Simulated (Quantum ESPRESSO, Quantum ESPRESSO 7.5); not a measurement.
## Tuning the work function of Au(100)

Wanted: work-function changes of Au(100) along a row of adsorbates.

Method: plane-wave DFT, PBEsol, GBRV ultrasoft pseudopotentials (geometry by pw.x at PBE, GBRV ultrasoft), in Quantum ESPRESSO 7.5.

Experimental background.

“Properties of real metallic surfaces: Effects of density functional semilocality and van der Waals nonlocality” (2017, arxiv:1702.08515) quotes from earlier work for Au (clean (100) face, which reconstructs): work function (clean (100) face, which reconstructs) 5.22 eV.

### Step 1. Starting point

The cell holds 5 atoms: 5 Au. Cell: a = 2.885 Å, b = 2.885 Å, c = 24.160 Å, α = 90.0°, β = 90.0°, γ = 90.0°. It derives from Au. Vacuum lies along c.

This is the clean slab. Each overlayer is one atom a surface cell, set on the top site and held there by symmetry.

### Step 2. Relaxation with pw.x, clean face, with nosym = False

A first try, with the settings that serve most slabs.

Input file clean.relax.try.in:

```
&control
  prefix = 'clean.relax'
  outdir = './out'
  pseudo_dir = './pseudo'
  nstep = 40
  forc_conv_thr = 0.001
  calculation = 'relax'
/
&system
  ibrav = 0
  nat = 5
  ntyp = 1
  ecutwfc = 40
  ecutrho = 200
  occupations = 'smearing'
  smearing = 'mv'
  degauss = 0.02
/
&electrons
  conv_thr = 1e-07
  mixing_beta = 0.4
  electron_maxstep = 120
  mixing_mode = 'local-TF'
/
&ions
/
ATOMIC_SPECIES
  Au  196.9666  au_pbe_v1.uspp.F.UPF
CELL_PARAMETERS angstrom
  2.88499566724111 0.00000000000000 0.00000000000000
  0.00000000000000 2.88499566724111 0.00000000000000
  0.00000000000000 0.00000000000000 24.16000000000000
ATOMIC_POSITIONS crystal
  Au  0.000000000000 0.000000000000 0.331125827815 0 0 0
  Au  0.500000000000 0.500000000000 0.415562913907 0 0 0
  Au  0.000000000000 0.000000000000 0.500000000000 0 0 0
  Au  0.500000000000 0.500000000000 0.584437086093
  Au  0.000000000000 0.000000000000 0.668874172185
K_POINTS automatic
  8 8 1 0 0 0
```

On the command line:

```
$ OMP_NUM_THREADS=1 mpirun -n 4 pw.x -nk 4 -in clean.relax.try.in > clean.relax.try.out
```

The program printed:

```text
Program PWSCF v.7.5 starts
[citation notice left out]

     Parallel version (MPI & OpenMP), running on       4 processor cores
     Number of MPI processes:                 4
     Threads/MPI process:                     1

     MPI processes distributed on     1 nodes
[...]
Current dimensions of program PWSCF are:
     Max number of different atomic species (ntypx) = 10
     Max number of k-points (npk) =  40000
     Max angular momentum in pseudopotentials (lmaxx) =  4
     Message from routine setup:
     using ibrav=0 with symmetry is DISCOURAGED, use correct ibrav instead

     K-points division:     npool     =       4
     Subspace diagonalization in iterative solution of the eigenvalue problem:
     a serial algorithm will be used

     G-vector sticks info
     --------------------
     sticks:   dense  smooth     PW     G-vecs:    dense   smooth      PW
     Sum         481     373    121                64925    46235    8335

     Using Slab Decomposition

     bravais-lattice index     =            0
     lattice parameter (alat)  =       5.4519  a.u.
     unit-cell volume          =    1357.0125 (a.u.)^3
     number of atoms/cell      =            5
     number of atomic types    =            1
     number of electrons       =        55.00
     number of Kohn-Sham states=           34
     kinetic-energy cutoff     =      40.0000  Ry
     charge density cutoff     =     200.0000  Ry
     scf convergence threshold =      1.0E-07
     mixing beta               =       0.4000
     number of iterations used =            8  local-TF  mixing
     energy convergence thresh.=      1.0E-04
     force convergence thresh. =      1.0E-03
     Exchange-correlation= SLA  PW   PBE  PBE
                           (   1   4   3   4   0   0   0)
     nstep                     =           40

[...]
PseudoPot. # 1 for Au read from file:
     ./pseudo/au_pbe_v1.uspp.F.UPF
     Pseudo is Ultrasoft + core correction, Zval = 11.0
     Generated by new atomic code, or converted to UPF format
     Using radial grid of  985 points,  7 beta functions with:
                l(1) =   0
                l(2) =   0
                l(3) =   1
                l(4) =   1
                l(5) =   2
                l(6) =   2
                l(7) =   3
     Q(r) pseudized with  6 coefficients,  rinner =    1.900   1.900   1.900
                                                       1.900   1.900   1.900
                                                       1.900

     atomic species   valence    mass     pseudopotential
     Au               11.00   196.96660     Au( 1.00)

     16 Sym. Ops., with inversion, found

   Cartesian axes

     site n.     atom                  positions (alat units)
[...]
iteration #  2     ecut=    40.00 Ry     beta= 0.40
[...]
negative rho (up, down):  6.490E-03 0.000E+00

[...]
total energy              =    -574.84720101 Ry
     estimated scf accuracy    <       0.11576344 Ry

[...]
iteration # 12     ecut=    40.00 Ry     beta= 0.40
[...]
negative rho (up, down):  1.243E-04 0.000E+00

[...]
total energy              =    -574.87058943 Ry
     estimated scf accuracy    <       0.00000465 Ry

     iteration # 13     ecut=    40.00 Ry     beta= 0.40
[...]
negative rho (up, down):  9.503E-05 0.000E+00

[...]
End of self-consistent calculation

          k = 0.0000 0.0000 0.0000 (  5835 PWs)   bands (ev):

    -5.8041  -4.6612  -3.4479  -2.9834  -2.9595  -2.7691  -2.4786  -1.8522
    -1.2995  -1.0717  -0.8330  -0.8330  -0.2141  -0.2141  -0.0580   0.1384
     0.4534   0.5739   0.6196   0.6196   0.8937   1.1933   1.2910   1.4457
     1.4457   1.6837   1.7420   1.9050   1.9050   3.5882   4.9489   7.7149
     8.2834   8.9407

[...]
the Fermi energy is     3.7048 ev

!    total energy              =    -574.87059063 Ry
     estimated scf accuracy    <       0.00000004 Ry
     smearing contrib. (-TS)   =      -0.00104247 Ry
     internal energy E=F+TS    =    -574.86954816 Ry

     The total energy is F=E-TS. E is the sum of the following terms:
     one-electron contribution =   -3245.94695674 Ry
     hartree contribution      =    1668.18626543 Ry
     xc contribution           =    -311.19211150 Ry
     ewald contribution        =    1314.08325465 Ry

     convergence has been achieved in  13 iterations

     negative rho (up, down):  9.503E-05 0.000E+00

     Forces acting on atoms (cartesian axes, Ry/au):

     atom    1 type  1   force =     0.00000000    0.00000000   -0.01367324
     atom    2 type  1   force =     0.00000000    0.00000000   -0.00388525
     atom    3 type  1   force =     0.00000000    0.00000000    0.00000000
     atom    4 type  1   force =     0.00000000    0.00000000    0.00388525
     atom    5 type  1   force =     0.00000000    0.00000000    0.01367324

     Total force =     0.014215     Total SCF correction =     0.000824

     BFGS Geometry Optimization
     Energy error            =      1.2E-04 Ry
     Gradient error          =      1.4E-02 Ry/Bohr

     number of scf cycles    =   1
     number of bfgs steps    =   0

     energy             new  =    -574.8705906271 Ry

     new trust radius        =       0.0136732390 bohr
     new conv_thr            =       0.0000001000 Ry

ATOMIC_POSITIONS (crystal)
Au               0.0000000000        0.0000000000        0.3311258278    0   0   0
Au               0.5000000000        0.5000000000        0.4155629139    0   0   0
Au               0.0000000000        0.0000000000        0.5000000000    0   0   0
Au               0.5000000000        0.5000000000        0.5845221849
Au               0.0000000000        0.0000000000        0.6691736576

 %%%%%%%%%%%%%%%%%%%%%%%%%%%%%%%%%%%%%%%%%%%%%%%%%%%%%%%%%%%%%%%%%%%%%%%%%%%%%%
     Error in routine checkallsym (1):
     some of the original symmetry operations not satisfied
 %%%%%%%%%%%%%%%%%%%%%%%%%%%%%%%%%%%%%%%%%%%%%%%%%%%%%%%%%%%%%%%%%%%%%%%%%%%%%%

     stopping ...
[the rest left out]
```

The job ended after 26 s (4 MPI ranks of Arm Neoverse V2, shared host; peak memory 0.49 GiB).

This try failed: “checkallsym (1): some of the original symmetry operations not satisfied”.

The message: “checkallsym (1): some of the original symmetry operations not satisfied”. The slab starts symmetric, and holding atoms on one side alone breaks that symmetry at the first step; without symmetry the check falls away, at the price of more k points.

### Step 3. Relaxing the ions, clean face

The run is repeated without symmetry.

The upper layers and the overlayer are relaxed in a plain periodic cell; the small field of the images is left in for this step. Atoms flagged 0 0 0 are held.

clean.relax.in is the input of step 2 with these lines changed:

```diff
@@ -17,2 +17,3 @@
   degauss = 0.02
+  nosym = .true.
 /
```

On the command line:

```
$ OMP_NUM_THREADS=1 mpirun -n 4 pw.x -nk 4 -in clean.relax.in > clean.relax.out
```

The program printed:

```text
[banner, memory and clock lines left out]
Program PWSCF v.7.5 starts
[citation notice left out]

[...]
bravais-lattice index     =            0
     lattice parameter (alat)  =       5.4519  a.u.
     unit-cell volume          =    1357.0125 (a.u.)^3
     number of atoms/cell      =            5
     number of atomic types    =            1
     number of electrons       =        55.00
     number of Kohn-Sham states=           34
     kinetic-energy cutoff     =      40.0000  Ry
     charge density cutoff     =     200.0000  Ry
     scf convergence threshold =      1.0E-07
     mixing beta               =       0.4000
     number of iterations used =            8  local-TF  mixing
     energy convergence thresh.=      1.0E-04
     force convergence thresh. =      1.0E-03
     Exchange-correlation= SLA  PW   PBE  PBE
                           (   1   4   3   4   0   0   0)
     nstep                     =           40

[...]
PseudoPot. # 1 for Au read from file:
     ./pseudo/au_pbe_v1.uspp.F.UPF
     Pseudo is Ultrasoft + core correction, Zval = 11.0
     Generated by new atomic code, or converted to UPF format
     Using radial grid of  985 points,  7 beta functions with:
                l(1) =   0
                l(2) =   0
                l(3) =   1
                l(4) =   1
                l(5) =   2
                l(6) =   2
                l(7) =   3
     Q(r) pseudized with  6 coefficients,  rinner =    1.900   1.900   1.900
                                                       1.900   1.900   1.900
                                                       1.900

     atomic species   valence    mass     pseudopotential
     Au               11.00   196.96660     Au( 1.00)

     No symmetry found

[...]
number of k points=    34  Marzari-Vanderbilt smearing, width (Ry)=  0.0200
[...]
Dense  grid:    64925 G-vectors     FFT dimensions: (  25,  25, 216)

     Smooth grid:    46235 G-vectors     FFT dimensions: (  24,  24, 192)

     Check: negative core charge=   -0.000007

     Initial potential from superposition of free atoms

     starting charge      54.9994, renormalised to      55.0000

     negative rho (up, down):  6.062E-05 0.000E+00
     Starting wfcs are   45 randomized atomic wfcs

     per-process dynamical memory:    76.2 Mb

     Self-consistent Calculation

     iteration #  1     ecut=    40.00 Ry     beta= 0.40
     Davidson diagonalization with overlap
     ethr =  1.00E-02,  avg # of iterations =  4.2

     Threshold (ethr) on eigenvalues was too large:
     Diagonalizing with lowered threshold

     Davidson diagonalization with overlap
     ethr =  5.81E-04,  avg # of iterations =  1.8

     negative rho (up, down):  2.309E-03 0.000E+00

     total energy              =    -574.88550232 Ry
     estimated scf accuracy    <       0.34756376 Ry

     iteration #  2     ecut=    40.00 Ry     beta= 0.40
[...]
negative rho (up, down):  6.423E-03 0.000E+00

[...]
total energy              =    -574.84721217 Ry
     estimated scf accuracy    <       0.11568929 Ry

     iteration #  3     ecut=    40.00 Ry     beta= 0.40
[...]
negative rho (up, down):  6.236E-03 0.000E+00

[...]
total energy              =    -574.87018104 Ry
     estimated scf accuracy    <       0.00242230 Ry

     iteration #  4     ecut=    40.00 Ry     beta= 0.40
[...]
negative rho (up, down):  6.473E-03 0.000E+00

[...]
total energy              =    -574.87062367 Ry
     estimated scf accuracy    <       0.00101513 Ry

     iteration #  5     ecut=    40.00 Ry     beta= 0.40
[...]
negative rho (up, down):  6.117E-03 0.000E+00

[...]
total energy              =    -574.87068916 Ry
     estimated scf accuracy    <       0.00035977 Ry

     iteration #  6     ecut=    40.00 Ry     beta= 0.40
[...]
negative rho (up, down):  4.563E-03 0.000E+00

[...]
total energy              =    -574.87062039 Ry
     estimated scf accuracy    <       0.00030443 Ry

[...]
iteration # 10     ecut=    40.00 Ry     beta= 0.40
[...]
negative rho (up, down):  2.263E-04 0.000E+00

[...]
total energy              =    -574.87059090 Ry
     estimated scf accuracy    <       0.00000195 Ry

     iteration # 11     ecut=    40.00 Ry     beta= 0.40
[...]
negative rho (up, down):  1.846E-04 0.000E+00

[...]
total energy              =    -574.87059195 Ry
     estimated scf accuracy    <       0.00000875 Ry

     iteration # 12     ecut=    40.00 Ry     beta= 0.40
[...]
negative rho (up, down):  1.208E-04 0.000E+00

[...]
total energy              =    -574.87058930 Ry
     estimated scf accuracy    <       0.00000515 Ry

     iteration # 13     ecut=    40.00 Ry     beta= 0.40
[...]
negative rho (up, down):  9.503E-05 0.000E+00

[...]
End of self-consistent calculation

          k = 0.0000 0.0000 0.0000 (  5835 PWs)   bands (ev):

    -5.8041  -4.6613  -3.4479  -2.9834  -2.9595  -2.7691  -2.4787  -1.8522
    -1.2995  -1.0717  -0.8330  -0.8330  -0.2142  -0.2142  -0.0580   0.1384
     0.4534   0.5740   0.6196   0.6196   0.8936   1.1933   1.2911   1.4457
     1.4457   1.6837   1.7420   1.9050   1.9050   3.5882   4.9489   7.7150
     8.2834   8.9409

          k = 0.0000 0.1250 0.0000 (  5839 PWs)   bands (ev):

    -5.4591  -4.3661  -3.2251  -2.7886  -2.7201  -2.5779  -2.2475  -1.6951
    -1.2429  -0.9192  -0.8495  -0.7660  -0.6296  -0.2941  -0.1877   0.2686
     0.2935   0.3763   0.4525   0.5126   0.9121   1.0433   1.0892   1.2180
     1.5031   1.5383   1.7008   1.9222   2.2084   4.2564   5.8550   7.9892
     8.5876   9.1447

[...]
the Fermi energy is     3.7048 ev

!    total energy              =    -574.87059063 Ry
     estimated scf accuracy    <       0.00000004 Ry
     smearing contrib. (-TS)   =      -0.00104248 Ry
     internal energy E=F+TS    =    -574.86954815 Ry

     The total energy is F=E-TS. E is the sum of the following terms:
     one-electron contribution =   -3245.94701301 Ry
     hartree contribution      =    1668.18608606 Ry
     xc contribution           =    -311.19187586 Ry
     ewald contribution        =    1314.08325465 Ry

     convergence has been achieved in  13 iterations

     negative rho (up, down):  9.503E-05 0.000E+00

     Forces acting on atoms (cartesian axes, Ry/au):

     atom    1 type  1   force =     0.00000404   -0.00000002   -0.01352215
     atom    2 type  1   force =     0.00000364    0.00000340   -0.00390077
     atom    3 type  1   force =    -0.00000880    0.00000696    0.00000402
     atom    4 type  1   force =     0.00000145   -0.00000912    0.00389756
     atom    5 type  1   force =    -0.00000032   -0.00000122    0.01352134

     Total force =     0.014072     Total SCF correction =     0.000853

     BFGS Geometry Optimization
     Energy error            =      1.2E-04 Ry
     Gradient error          =      1.4E-02 Ry/Bohr

     number of scf cycles    =   1
     number of bfgs steps    =   0

     energy             new  =    -574.8705906266 Ry

     new trust radius        =       0.0135213382 bohr
     new conv_thr            =       0.0000001000 Ry

ATOMIC_POSITIONS (crystal)
Au               0.0000000000        0.0000000000        0.3311258278    0   0   0
Au               0.5000000000        0.5000000000        0.4155629139    0   0   0
Au               0.0000000000        0.0000000000        0.5000000000    0   0   0
Au               0.5000002658        0.4999983277        0.5845224545
Au              -0.0000000594       -0.0000002238        0.6691703305

[...]
NEW-OLD atomic charge density approx. for the potential

     Check: negative core charge=   -0.000007

     negative rho (up, down):  9.420E-05 0.000E+00

     per-process dynamical memory:    92.7 Mb

[...]
!    total energy              =    -574.87078603 Ry
[...]
Total force =     0.013778     Total SCF correction =     0.000590
[...]
number of bfgs steps    =   1
[...]
energy             new  =    -574.8707860335 Ry
[...]
WARNING: bfgs curvature condition failed, Theta= 0.818
     new trust radius        =       0.0148734720 bohr
[...]
!    total energy              =    -574.87099037 Ry
[...]
Total force =     0.012730     Total SCF correction =     0.000244
[...]
number of bfgs steps    =   2
[...]
energy             new  =    -574.8709903705 Ry
[...]
new trust radius        =       0.0223102080 bohr
[...]
!    total energy              =    -574.87128183 Ry
[...]
Total force =     0.011907     Total SCF correction =     0.000190
[...]
number of bfgs steps    =   3
[...]
energy             new  =    -574.8712818332 Ry
[...]
new trust radius        =       0.0334653121 bohr
[...]
!    total energy              =    -574.87278499 Ry
[...]
Total force =     0.006740     Total SCF correction =     0.000053
[...]
number of bfgs steps    =   6
[...]
energy             new  =    -574.8727849874 Ry
[...]
new trust radius        =       0.1129454282 bohr
[...]
Self-consistent Calculation

     iteration #  1     ecut=    40.00 Ry     beta= 0.40
     Davidson diagonalization with overlap
     ethr =  1.00E-06,  avg # of iterations = 10.9

     negative rho (up, down):  7.028E-05 0.000E+00

     total energy              =    -574.87331929 Ry
     estimated scf accuracy    <       0.00051783 Ry

[...]
iteration # 14     ecut=    40.00 Ry     beta= 0.40
[...]
negative rho (up, down):  8.122E-05 0.000E+00

[...]
End of self-consistent calculation

          k = 0.0000 0.0000 0.0000 (  5835 PWs)   bands (ev):

    -5.6780  -4.5407  -3.3713  -2.9498  -2.8827  -2.6746  -2.3817  -1.8214
    -1.3104  -1.1155  -0.7448  -0.7448  -0.1064  -0.1064  -0.0924   0.0724
     0.3861   0.6304   0.6713   0.6713   0.9722   1.1415   1.3127   1.4458
     1.4458   1.6778   1.7394   1.8630   1.8630   3.4975   4.8379   7.7570
     8.3291   8.9476

          k = 0.0000 0.1250 0.0000 (  5839 PWs)   bands (ev):

    -5.3341  -4.2432  -3.1432  -2.7510  -2.6463  -2.4732  -2.1523  -1.6585
    -1.2124  -0.9577  -0.8161  -0.6809  -0.5841  -0.1961  -0.1806   0.2867
     0.3440   0.3636   0.4003   0.5974   0.9472   1.0698   1.0834   1.2161
     1.4907   1.5482   1.6700   1.8793   2.1559   4.1503   5.7358   8.0275
     8.6293   9.1318

[...]
8.34
```

Wall time 7.7 min (4 MPI ranks); peak memory 0.84 GiB; 31 min of CPU time.

Step by step:

| step | energy less that of the first step (eV) | largest force (eV/Å) |
| --- | --- | --- |
| 1 | 0.0000 | 0.3476 |
| 2 | -0.0027 | 0.3349 |
| 3 | -0.0054 | 0.3015 |
| 4 | -0.0094 | 0.2729 |
| 5 | -0.0148 | 0.2266 |
| 6 | -0.0219 | 0.1709 |
| 7 | -0.0299 | 0.1469 |
| 8 | -0.0367 | 0.1258 |
| 9 | -0.0382 | 0.0966 |
| 10 | -0.0384 | 0.0779 |
| 11 | -0.0388 | 0.0394 |
| 12 | -0.0389 | 0.0056 |

The atoms that moved most (Å):

| atom | dx | dy | dz | length |
| --- | --- | --- | --- | --- |
| Au5 | 0.000 | 0.000 | 0.209 | 0.209 |
| Au4 | 0.000 | 0.000 | 0.115 | 0.115 |

The relaxation lowers the energy by 8 meV an atom. On the free atoms the largest force ends at 0.006 eV/Å.

Read from the output:

```
free energy  : -7821.5518 eV
Fermi energy : 3.672 eV
```

(Part 1 of 11 ends here.)

[Logs are printed without paths, hosts, clocks, repeated set-up lines and the standing remarks that a program may print on its own settings, such as how far it seeks lower states.]

[Hosts, paths, dates, database ids (printed as entryN), source tags and the programs' standing remarks are cut or masked in the printed files.]

[Maps of the electrostatic potential energy from the unnamed code leave out the sawtooth potential of an applied field or a dipole correction, so their vacuum need not be flat; planar profiles and work functions include it.]
